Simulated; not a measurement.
ScCd on a mismatched substrate

Theory: DFT PBE, scalar-relativistic, plane waves, PAW. Settings: 420 eV cutoff, 12×12×12 k-mesh, Gaussian smearing of 0.10 eV, no spin polarisation.

The relaxed crystal:

```xyz
2
Lattice="3.5430 0.0000 0.0000 0.0000 3.5430 0.0000 0.0000 0.0000 3.5430" Properties=species:S:1:pos:R:3 pbc="T T T"
Sc    1.7715    1.7715    1.7715
Cd    0.0000    0.0000    0.0000
```

The a-b plane is strained alike in both directions, as on a substrate, while c and the atoms relax within the symmetry that the strain leaves. Stress is positive in compression; energies are free energies at the smearing used, per atom. In a metal the modulus and the response of c depend on the k mesh and the smearing, and in simple metals such as Al they can be off by tens of per cent.

| strain (%) | c (Å) | σ in plane (GPa) | ΔE (meV/atom) |
| --- | --- | --- | --- |
| -3.0 | 3.7088 | 1.59 | 7.34 |
| -2.0 | 3.6472 | 1.17 | 3.45 |
| -1.0 | 3.5917 | 0.64 | 0.90 |
| +0.0 | 3.5429 | -0.01 | 0.00 |
| +1.0 | 3.4964 | -0.68 | 0.94 |
| +2.0 | 3.4543 | -1.39 | 3.81 |
| +3.0 | 3.4145 | -2.09 | 8.63 |

Task: Get the biaxial modulus twice, from the stresses and from the energies of the innermost pair.

Result: From stress: M = −Δσ/Δε = (0.64 − (-0.68)) / 0.020 = 66 GPa. Two in-plane directions each store σε/2, so the energy density is Mε²: M = (mean ΔE)/(V ε²) = 0.92 meV / (22.236 Å³ × 0.010²) × 0.16022 GPa Å³/meV = 66 GPa. The two agree.

Task: How well does Mε², with M from the stresses, predict the outermost points?

Result: 8.2 meV predicted against 7.3 computed at -3.0 %; 8.2 meV predicted against 8.6 computed at +3.0 %. The departures hold terms beyond second order and the noise of the energies.

Task: How does c respond, and up to what thickness can a film with 1 % or 2 % misfit stay coherent on a thick substrate?

Result: c answers with ε_c = −1.34 ε. In an isotropic solid that ratio is 2ν/(1 − ν), so ν = r/(2 + r) = 0.40. A film of thickness h stores Mε²h per area, 6.6 mJ/m² per nm at 1 %. The Matthews–Blakeslee balance for pure edge misfit dislocations, h = b/(8πf(1 + ν)) × (ln(h/b) + 1), with b taken as the in-plane vector a = 3.54 Å, solved by iteration, gives 3.2 nm at f = 1 % and 1.0 nm at 2 %. This is an isotropic estimate in which the moduli cancel; the real Burgers vector, glide system, anisotropy and slow kinetics can shift it by a factor of a few, mostly upward.

Wall times with 2 atoms in the input, where recorded: PBE single point, 3.1 s; PBE cell relaxation (6 runs), 12 to 15 s each. They ran on one thread (processor not recorded). Each time covers all that its run computed. The program was a development build.
